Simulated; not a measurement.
Set up this calculation, as an ASE script.

```
Task                : electron localisation function
Functional          : r2SCAN
Potentials or basis : PseudoDojo LDA
Cutoff              : 1088 eV
Density cutoff      : 4354 eV
k mesh              : 8 × 8 × 8
Occupations         : gaussian, width 0.1 eV
Spin                : collinear spin, ferromagnetic start
Starting moments    : [0.5, 0.0] μB
Driver              : chain
```

The structure of AlAs lies in POSCAR:

```
AlAs
1.0
    0.0000000000      2.8304000000      2.8304000000
    2.8304000000      0.0000000000      2.8304000000
    2.8304000000      2.8304000000      0.0000000000
As Al
1 1
Direct
    0.7500000000      0.7500000000      0.7500000000
    0.0000000000      0.0000000000      0.0000000000
```

One way to write it, as run:

run.py

```python
import json

import ase.io
import numpy as np

import dft as az

atoms = ase.io.read("POSCAR", format="vasp")
atoms.set_initial_magnetic_moments([0.5, 0.0])

calculation = (
    az.Crystal.from_ase(atoms)
    .calculation()
    .kpoints(8, 8, 8)
    .functional("r2scan")
    .pseudopotentials(kind="nc", accuracy="standard", xc_functional="lda")
    .spin("collinear")
    .occupations(method="gaussian", width=0.1)
    .density()
    .potential()
    .output_files(volumetric_format="npy")
    .electron_localization_function()
    .forces()
    .stress()
    .band_table(publish=True)
)
outcome = calculation.run(threads=2, events_out="events.jsonl")

report = outcome.report
for line in open("events.jsonl"):
    event = json.loads(line)
    if event["event"] == "scf_iter":
        d = event["data"]
        print(f"SCF {d['iter']:3d}  HF = {d['harris_foulkes_ev']:.6f} eV  dr2 = {d['dr2_ev']:.2e} eV")
    elif event["event"] in ("relax_step", "md_step"):
        d = event["data"]
        print(f"{event['event']} {d['step']:3d}  E = {d['lagrangian_ev']:.6f} eV")
np.set_printoptions(precision=5, suppress=True, linewidth=110)
print("converged:", report["converged"], "after", report["n_iterations"], "iterations")
print(f"free energy {report['free_energy_ev']:.6f} eV, Fermi level {report['fermi_energy_ev']:.4f} eV")
for key in ("band_edges_ev", "magnetization_mub", "site_moments_mub", "site_moments_nc_mub", "forces_ev_ang",
                "stress_gpa"):
    if report.get(key) is not None:
        print(key, np.array(report[key]), sep="\n")
```

Potentials or basis: PseudoDojo LDA.

Launch:

```bash
$ python run.py
```

It gave:

```
Pressure               : -0.3 GPa
Band gap on the k mesh : 1.78 eV, indirect (least direct gap 2.29 eV)
Net moment             : 0.00 μB per cell
Absolute moment        : 0.00 μB per cell
```

Caveat: the meta-GGA runs on potentials made for a GGA; the potentials were made for another functional, which shifts forces and pressure; the starting moments weren't kept.

Wall time 37 s on 2 threads of Arm Neoverse V1, on a shared host, peak memory 0.76 GiB.
